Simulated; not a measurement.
# Ge3N4: one candidate structure, part 2 of 2

Where does Ge3N4 go from the start given, structure listed in a database for this formula (P31c, No. 159)?

DFT PBE, scalar-relativistic, plane waves, PAW. The steps go on from the part before.

### Step 4. Relaxing cell and atoms

File input.yaml:

```yaml
crystal:
  lattice:
    - [8.3013671751, 0.0, 0.0]
    - [-4.1506835876, 7.1891948598, 0.0]
    - [0.0, 0.0, 6.0035160082]
  atoms:
    - { symbol: Ge, position: [0.167572468, 0.2533930522, 0.0232997321] }
    - { symbol: Ge, position: [0.4887904665, 0.5714762373, 0.7275312477] }
    - { symbol: Ge, position: [0.2533930522, 0.167572468, 0.5232997321] }
    - { symbol: Ge, position: [0.0826857708, 0.5112095335, 0.7275312477] }
    - { symbol: Ge, position: [0.9173142292, 0.4285237627, 0.2275312477] }
    - { symbol: Ge, position: [0.832427532, 0.0858205842, 0.5232997321] }
    - { symbol: Ge, position: [0.7466069478, 0.9141794158, 0.0232997321] }
    - { symbol: Ge, position: [0.5112095335, 0.0826857708, 0.2275312477] }
    - { symbol: Ge, position: [0.4285237627, 0.9173142292, 0.7275312477] }
    - { symbol: Ge, position: [0.9141794158, 0.7466069478, 0.5232997321] }
    - { symbol: Ge, position: [0.5714762373, 0.4887904665, 0.2275312477] }
    - { symbol: Ge, position: [0.0858205842, 0.832427532, 0.0232997321] }
    - { symbol: "N", position: [0.6796835694, 0.9958423642, 0.7693201229] }
    - { symbol: "N", position: [0.0041576358, 0.6838412052, 0.7693201229] }
    - { symbol: "N", position: [0.6116835783, 0.6564247749, 0.9998204706] }
    - { symbol: "N", position: [0.0447411966, 0.3883164217, 0.9998204706] }
    - { symbol: "N", position: [0.3203164306, 0.3161587948, 0.2693201229] }
    - { symbol: "N", position: [0.9552588034, 0.3435752251, 0.4998204706] }
    - { symbol: "N", position: [0.6838412052, 0.0041576358, 0.2693201229] }
    - { symbol: "N", position: [0.0, 0.0, 0.0240858358] }
    - { symbol: "N", position: [0.3435752251, 0.9552588034, 0.9998204706] }
    - { symbol: "N", position: [0.3161587948, 0.3203164306, 0.7693201229] }
    - { symbol: "N", position: [0.9958423642, 0.6796835694, 0.2693201229] }
    - { symbol: "N", position: [0.6564247749, 0.6116835783, 0.4998204706] }
    - { symbol: "N", position: [0.0, 0.0, 0.5240858358] }
    - { symbol: "N", position: [0.6666666667, 0.3333333333, 0.1660054539] }
    - { symbol: "N", position: [0.3883164217, 0.0447411966, 0.4998204706] }
    - { symbol: "N", position: [0.3333333333, 0.6666666667, 0.6660054539] }
basis:
  ecutwfc: 420
kpoints:
  mp_grid: { grid: [6, 6, 6] }
hamiltonian:
  xc: pbe
scf:
  occupations: { method: gaussian, width: 0.02 }
output:
  forces: true
  stress: true
  eigenvalues: true
relax:
  adjacent_minimum: "off"
  f_tol: 0.01
  max_steps: 80
  cell: { stress_tol: 0.05 }
```

Launch:

```console
dft run input.yaml --threads 4 --pin off --max-ram 10240MiB --backend cpu --events-out ev --progress --plain --runs-dir out
```

Output:

```text
Warning: RAYON_NUM_THREADS=4 ignored (pool sized by the plan → 4); use --threads N
Engine: dft, x86_64-unknown-linux-gnu
Pseudopotentials: kind: paw
Pseudopotential: Ge, paw, valence charge 14, recommended cutoff 420 eV (normal), Ge.paw
Pseudopotential: N, paw, valence charge 5, recommended cutoff 420 eV (normal), N.paw
Functional definition: PBE
  parameter kappa = 0.804
  parameter beta = 0.06672455060314922
  exchange = pbe_x(kappa = kappa, mu = beta*pi^2/3)
  correlation = pbe_c(beta = beta)
Crystal: 28 atoms, lattice volume = 358.291 Å³
Basis set: ecut = 420 eV, 6957 PW (Γ), exchange–correlation on 120×120×90 points (8 copies of the dense FFT grid, shifted against one another)
Bands: 152, of which v1, the nominal top of the filled ones, is band 124 counted from 1 (123 counted from 0)
Symmetry: 6 space group operations
Space group: P31c (ITA 159), of the structure as read, at distance tolerance 7.1e-5 Å
k-points: 34 of 216 (time reversal used)
Non-local potential: Ge, projectors of the file, l = 0: 2, l = 1: 2, l = 2: 3, l = 3: 1
Non-local potential: N, projectors of the file, l = 0: 2, l = 1: 2, l = 2: 1
PAW form: soft (Blöchl's): semilocal exchange-correlation on the pseudo side does not see the compensation charge
PAW one-centre angular grid: Ge, 590 points (default); XC on 64 Gauss nodes
PAW one-centre angular grid: N, 110 points (default); XC on 64 Gauss nodes
Initial density: superposition of atomic densities (neutral atoms: chi_scale 0, normalization atom), corrected by the library's trained network
Initial wavefunctions: pseudopotential atomic-orbital guess
Functional: x = pbe(κ = 0.804, μ = 0.2195149727645171), c = pbe(β = 0.06672455060314922)
SCF iter   1: F=—  HF=-57684.102784 eV  |F-HF|=—  |Δ(HF+E_count)|=         —  Δρ=1.91e-3  dr2=9.69e-3  ethr=1.77e-3  ⟨swp⟩=6.1  Hψ=18281  notcnv=0  defer=371
preconditioner: auto → Resta (q_TF=auto, 2.566 Å⁻¹)  ε∞=3.1  [insulator: Δε(μ)=1.975 eV  Ē_g=21.275 eV  σ=0.020 eV  W_gap=1.00  n_scr=106 (ndim 8)  ℏωp=30.9 eV  f_vac=0.087  D(μ)=0.00/eV (n_scr^D=0)  ε∞_Penn≈3.1]
SCF iter   2: F=—  HF=-57684.092316 eV  |F-HF|=—  |Δ(HF+E_count)|=   1.05e-2  Δρ=9.84e-4  dr2=2.58e-3  ethr=3.91e-6  ⟨swp⟩=2.0  Hψ=10395  notcnv=0  defer=706
SCF iter   3: F=—  HF=-57684.092893 eV  |F-HF|=—  |Δ(HF+E_count)|=   5.77e-4  Δρ=4.52e-4  dr2=7.14e-4  ethr=1.04e-6  ⟨swp⟩=2.0  Hψ=8653  notcnv=0  defer=706
SCF iter   4: F=—  HF=-57684.093117 eV  |F-HF|=—  |Δ(HF+E_count)|=   2.24e-4  Δρ=1.38e-4  dr2=7.43e-5  ethr=2.88e-7  ⟨swp⟩=2.0  Hψ=6608  notcnv=0  defer=706
SCF iter   5: F=—  HF=-57684.092737 eV  |F-HF|=—  |Δ(HF+E_count)|=   3.80e-4  Δρ=5.93e-5  dr2=1.39e-5  ethr=2.99e-8  ⟨swp⟩=2.0  Hψ=8669  notcnv=0  defer=706
SCF iter   6: F=—  HF=-57684.092741 eV  |F-HF|=—  |Δ(HF+E_count)|=   4.10e-6  Δρ=1.98e-5  dr2=1.77e-6  ethr=5.60e-9  ⟨swp⟩=2.0  Hψ=8057  notcnv=0  defer=706
SCF iter   7: F=—  HF=-57684.092743 eV  |F-HF|=—  |Δ(HF+E_count)|=   1.44e-6  Δρ=1.06e-5  dr2=4.36e-7  ethr=7.13e-10  ⟨swp⟩=2.1  Hψ=6982  notcnv=0  defer=706
SCF iter   8: F=-57684.092743 eV  HF=-57684.092743 eV  |F-HF|=5.11e-8  |Δ(HF+E_count)|=   9.24e-8  Δρ=3.63e-6  dr2=5.69e-8  ethr=4.03e-11  ⟨swp⟩=10.2  Hψ=23132  notcnv=0
SCF 1 converged in 8 iterations: F = -57684.092743 eV  dr2 = 5.69e-8
relax step   1: F+E_penalty+E_count = -57684.09274296 eV  Δ(F+E_penalty+E_count) = +0.000e0 eV  max|allowed force component| = 3.263e-2 eV/Å  Δτ_max = 0.0000 Å  P = +0.250 GPa  Ω = 358.291 Å³  (8 SCF iters, dr2 threshold 1.00e-7 eV, accepted)
[... 11 lines left out ...]
relax step   2: F+E_penalty+E_count = -57684.09251546 eV  Δ(F+E_penalty+E_count) = +2.275e-4 eV  max|allowed force component| = 1.815e-2 eV/Å  Δτ_max = 0.0023 Å  P = +0.104 GPa  Ω = 358.538 Å³  energy of the carried Pulay correction = -6.740e-4 eV  (5 SCF iters, dr2 threshold 1.67e-7 eV, accepted)
[... 11 lines left out ...]
relax step   3: F+E_penalty+E_count = -57684.09218541 eV  Δ(F+E_penalty+E_count) = +3.301e-4 eV  max|allowed force component| = 3.298e-3 eV/Å  Δτ_max = 0.0026 Å  P = -0.006 GPa  Ω = 358.711 Å³  energy of the carried Pulay correction = -1.145e-3 eV  (6 SCF iters, dr2 threshold 3.15e-8 eV, accepted)
[... 9 lines left out ...]
relax step   4: F+E_penalty+E_count = -57684.09338022 eV  Δ(F+E_penalty+E_count) = -1.195e-3 eV  max|allowed force component| = 3.296e-3 eV/Å  Δτ_max = 0.0000 Å  P = -0.001 GPa  Ω = 358.711 Å³  stress off target by 2.64e-3 GPa  SCF on the basis re-selected at this cell (its energy is not comparable with the rows above)  (5 SCF iters)
basis re-selected at this cell: Δ(F+E_penalty+E_count) = -1.195e-3 eV, ΔP = +0.005 GPa vs the last step (what re-selecting the basis moved, of the pressure what is left beyond the Pulay correction that the steps carried, after the strain that the cell walked since its last selection, with what the two solves' SCF thresholds leave and, on support functions, any second-order correction that the steps lacked; it is no measure of the basis error at this ecutwfc). This SCF's stress stands 2.64e-3 GPa from its target on what of the cell is left free (relax.cell.stress_tol is 5.00e-2 GPa) and its largest allowed force component is 3.30e-3 eV/Å (relax.f_tol is 1.00e-2 eV/Å): within both
SCF converged after 5 iterations
Free energy (F): -57684.093380 eV
Harris-Foulkes:  -57684.093380 eV  (|F-HF|=4.37e-11)
Internal energy: -57684.093380 eV  (E = F + TS)
E sigma→0 (E₀):  -57684.093380 eV
Fermi energy:    9.246922 eV
--- Per-component energies (eV) ---
  E_band       = -1728.398441
  E_kinetic    = 3437.329814
  E_local      = -33874.956245  (includes V_loc(G=0)·N_el)
  E_nonlocal   = 5813.164237
  E_hartree    = 14520.030933
  E_xc         = -1858.150663
  E_vxc        = -1987.148071  (∫ρ·V_xc dr)
  E_paw        = -26333.999296  (= ΣΔE_a)
  E_vpaw       = -4156.853486  (= ΣTr[D̂ρ^β])
  E_aug_tail   = 0.004045  (compensation charges beyond the density's cutoff)
  E_ewald      = -19387.516206
  E_smearing   = -0.000000  (= −TS)
  E_closure    = 0.000000  (closes the sum)
  Σ components = -57684.093380   (vs F -57684.093380, Δ=0.00e0)
--- Forces (eV/Å), atoms counted from 1 ---
  atom   1  Ge     0.00056924    -0.00012735    -0.00121780
  atom   2  Ge    -0.00020483    -0.00038717     0.00329621
  atom   3  Ge    -0.00039491     0.00042930    -0.00121780
  atom   4  Ge    -0.00023288     0.00037097     0.00329621
  atom   5  Ge    -0.00020483     0.00038717     0.00329621
  atom   6  Ge    -0.00017433    -0.00055665    -0.00121780
  atom   7  Ge    -0.00017433     0.00055665    -0.00121780
  atom   8  Ge     0.00043771    -0.00001620     0.00329621
  atom   9  Ge     0.00043771     0.00001620     0.00329621
  atom  10  Ge     0.00056924     0.00012735    -0.00121780
  atom  11  Ge    -0.00023288    -0.00037097     0.00329621
  atom  12  Ge    -0.00039491    -0.00042930    -0.00121780
  atom  13  N     -0.00005442     0.00000322     0.00026894
  atom  14  N      0.00002442    -0.00004874     0.00026894
  atom  15  N     -0.00074394     0.00007656    -0.00234773
  atom  16  N      0.00043827     0.00060599    -0.00234773
  atom  17  N      0.00002442     0.00004874     0.00026894
  atom  18  N     -0.00074394    -0.00007656    -0.00234773
  atom  19  N     -0.00005442    -0.00000322     0.00026894
  atom  20  N     -0.00000000     0.00000000     0.00149694
  atom  21  N      0.00030567    -0.00068255    -0.00234773
  atom  22  N      0.00003000     0.00004552     0.00026894
  atom  23  N      0.00003000    -0.00004552     0.00026894
  atom  24  N      0.00043827    -0.00060599    -0.00234773
  atom  25  N      0.00000000    -0.00000000     0.00149694
  atom  26  N      0.00000000    -0.00000000    -0.00149549
  atom  27  N      0.00030567     0.00068255    -0.00234773
  atom  28  N     -0.00000000     0.00000000    -0.00149549
  max |Σ_I F_I| component: 6.33e-7 eV/Å
--- Stress (GPa, compression-positive) ---
       -0.002641       0.000000       0.000000
        0.000000      -0.002641      -0.000000
        0.000000      -0.000000       0.002444
  P = ⅓ Tr σ = -0.0009 GPa (-0.009 kbar)
--- Band table (eV; the first three rows and the last of 34) ---
  k-point 0: bands = ["-16.2159", "-16.1980", "-16.1896", "-16.1896", "-16.1880", "-16.1623", "-16.1623", "-16.1507", "-16.1300", "-16.1300", "-16.1272", "-16.1148", "-16.1148", "-16.1064", "-16.1021", "-16.1021", "-16.0807", "-16.0807", "-16.0660", "-16.0566", "-16.0566", "-16.0562", "-16.0400", "-16.0304", "-16.0304", "-16.0289", "-16.0289", "-16.0233", "-16.0233", "-16.0189", "-16.0099", "-16.0082", "-16.0082", "-16.0065", "-16.0009", "-15.9955", "-15.9919", "-15.9919", "-15.9897", "-15.9897", "-15.9805", "-15.9629", "-15.9629", "-15.9601", "-15.9493", "-15.9493", "-15.9469", "-15.9469", "-15.9111", "-15.9092", "-15.9092", "-15.9007", "-15.8968", "-15.8968", "-15.8804", "-15.8804", "-15.8760", "-15.8760", "-15.8730", "-15.8683", "-9.1374", "-7.6790", "-7.6790", "-7.2154", "-7.2154", "-7.1178", "-7.0904", "-6.8758", "-5.8652", "-5.8652", "-5.6689", "-5.6689", "-5.5412", "-5.4931", "-5.4079", "-5.2762", "-1.3733", "-1.3733", "-0.9226", "-0.9226", "0.5660", "0.6565", "0.6565", "0.7435", "0.8196", "1.4257", "1.4257", "2.7154", "2.8695", "2.8695", "2.9915", "3.2418", "3.3260", "3.3260", "3.5912", "3.5912", "4.3369", "4.3369", "4.4070", "4.4070", "4.7417", "4.7417", "4.9885", "5.1412", "5.1412", "5.1657", "5.6544", "5.8030", "5.8030", "6.1243", "6.6434", "6.6434", "6.7997", "7.0514", "7.1444", "7.3901", "7.3901", "7.5314", "7.5314", "7.6602", "7.6602", "7.7050", "7.8632", "8.2354", "10.2152", "11.9010", "11.9010", "12.0359", "12.0359", "12.4697", "12.4697", "12.5600", "13.3214", "13.7420", "13.7933", "13.7933", "13.8012", "14.3311", "14.3311", "15.0090", "15.1355", "15.5225", "15.5225", "15.5924", "15.7825", "15.7825", "16.0462", "16.0462", "16.0787", "16.1420", "16.2153", "16.2153"]
[... 3 lines left out ...]
--- Relaxed structure (3 steps of the walk, 3 accepted, 1 SCFs on fresh bases) ---
  F+E_penalty+E_count = -57684.09338022 eV   max|allowed force component| = 3.296e-3 eV/Å   (the final SCF, on the basis selected at the relaxed cell)
  cell:  # Å, volume = 358.7106 Å³
    - [8.304720272308426, 2.887933277381053e-11, -9.97315465141714e-19]
    - [-4.152360136179223, 7.192098727128278, 4.001485288753317e-19]
    - [-7.212546119092013e-19, -8.226256109247758e-20, 6.005699233828445]
  atoms:
    - { symbol: Ge, position: [0.1676571491924334, 0.2533900575831186, 0.023400430424309174] }
    - { symbol: Ge, position: [0.4888429897963739, 0.5715719222855354, 0.7275153826122038] }
    - { symbol: Ge, position: [0.2533900575831185, 0.16765714919243346, 0.5234004304243092] }
    - { symbol: Ge, position: [0.08272893248916144, 0.5111570102036261, 0.7275153826122038] }
    - { symbol: Ge, position: [0.9172710675108383, 0.4284280777144647, 0.22751538261220386] }
    - { symbol: Ge, position: [0.8323428508075664, 0.08573290839068506, 0.5234004304243092] }
    - { symbol: Ge, position: [0.7466099424168815, 0.914267091609315, 0.023400430424309174] }
    - { symbol: Ge, position: [0.511157010203626, 0.0827289324891614, 0.22751538261220386] }
    - { symbol: Ge, position: [0.42842807771446456, 0.9172710675108388, 0.7275153826122038] }
    - { symbol: Ge, position: [0.9142670916093145, 0.7466099424168815, 0.5234004304243092] }
    - { symbol: Ge, position: [0.5715719222855352, 0.4888429897963739, 0.22751538261220386] }
    - { symbol: Ge, position: [0.08573290839068498, 0.8323428508075665, 0.023400430424309174] }
    - { symbol: N, position: [0.6796339052180445, 0.9959545349958192, 0.7694979361618848] }
    - { symbol: N, position: [0.004045465004180848, 0.6836793702222255, 0.7694979361618848] }
    - { symbol: N, position: [0.6118367713206454, 0.6565049585407591, 0.9996834031390184] }
    - { symbol: N, position: [0.04466818722011351, 0.38816322867935465, 0.9996834031390184] }
    - { symbol: N, position: [0.3203660947819553, 0.3163206297777746, 0.2694979361618849] }
    - { symbol: N, position: [0.9553318127798862, 0.34349504145924104, 0.4996834031390182] }
    - { symbol: N, position: [0.6836793702222255, 0.004045465004180921, 0.2694979361618849] }
    - { symbol: N, position: [-5.771544866196907e-20, -5.872462770800764e-21, 0.024523922702665957] }
    - { symbol: N, position: [0.34349504145924104, 0.9553318127798868, 0.9996834031390184] }
    - { symbol: N, position: [0.3163206297777744, 0.3203660947819555, 0.7694979361618848] }
    - { symbol: N, position: [0.995954534995819, 0.6796339052180446, 0.2694979361618849] }
    - { symbol: N, position: [0.6565049585407587, 0.6118367713206454, 0.4996834031390182] }
    - { symbol: N, position: [-5.771544866196895e-20, -5.872462770800708e-21, 0.5245239227026659] }
    - { symbol: N, position: [0.6666666666666666, 0.3333333333333333, 0.16519062988508604] }
    - { symbol: N, position: [0.38816322867935454, 0.04466818722011354, 0.4996834031390182] }
    - { symbol: N, position: [0.3333333333333333, 0.6666666666666669, 0.665190629885086] }
```

Wall time 2.7 min (4 threads of Intel Xeon Platinum 8488C (Sapphire Rapids), shared host); peak memory 2.2 GiB.

Relaxation path:

| step | energy from step 1 (eV/cell) | largest force component (eV/Å) | pressure (GPa) | volume (Å³) |
| --- | --- | --- | --- | --- |
| 1 | 0.0000 | 0.0326 | 0.25 | 358.29 |
| 2 | 0.0002 | 0.0182 | 0.10 | 358.54 |
| 3 | 0.0006 | 0.0033 | -0.01 | 358.71 |
| 4 | -0.0006 | 0.0033 | 0.00 | 358.71 |

Step 1 is the start. Step 4 repeats the geometry before it on a plane-wave basis chosen anew for that cell, so its energy need not be comparable with the rows above.

|  | before | after | change |
| --- | --- | --- | --- |
| a (Å) | 8.301 | 8.305 | 0.0 % |
| b (Å) | 8.301 | 8.305 | 0.0 % |
| c (Å) | 6.004 | 6.006 | 0.0 % |
| volume (Å³/atom) | 12.80 | 12.81 | +0.1 % |
| shortest distance (Å) | 1.844 | 1.845 | 0.0 % |
| space group (0.01 Å) | P31c | P31c | same |

Forces and stress were held to the start's 6 operations: a distortion of lower symmetry was not tested.

### Step 5. Results

What follows sums up all 2 parts. Changes of volume or cell count from the first structure of part 1.

Formation energies count from the elements, computed with the same settings in runs not shown here.

| quantity | value |
| --- | --- |
| cell | a = 8.305 Å, b = 8.305 Å, c = 6.006 Å, α = 90.00°, β = 90.00°, γ = 120.00° |
| space group | P31c (No. 159) |
| volume | 12.81 Å³/atom |
| gap on the mesh | 1.94 eV |
| formation energy from the elements | -0.004 eV/atom |

What this shows: The space group stayed P31c, and from the first guess the volume went from 12.44 to 12.81 Å³/atom. Its formation energy is near zero.

These are semilocal Kohn-Sham gaps, which aren't the measured quantity. Such gaps usually fall short of the measured ones.
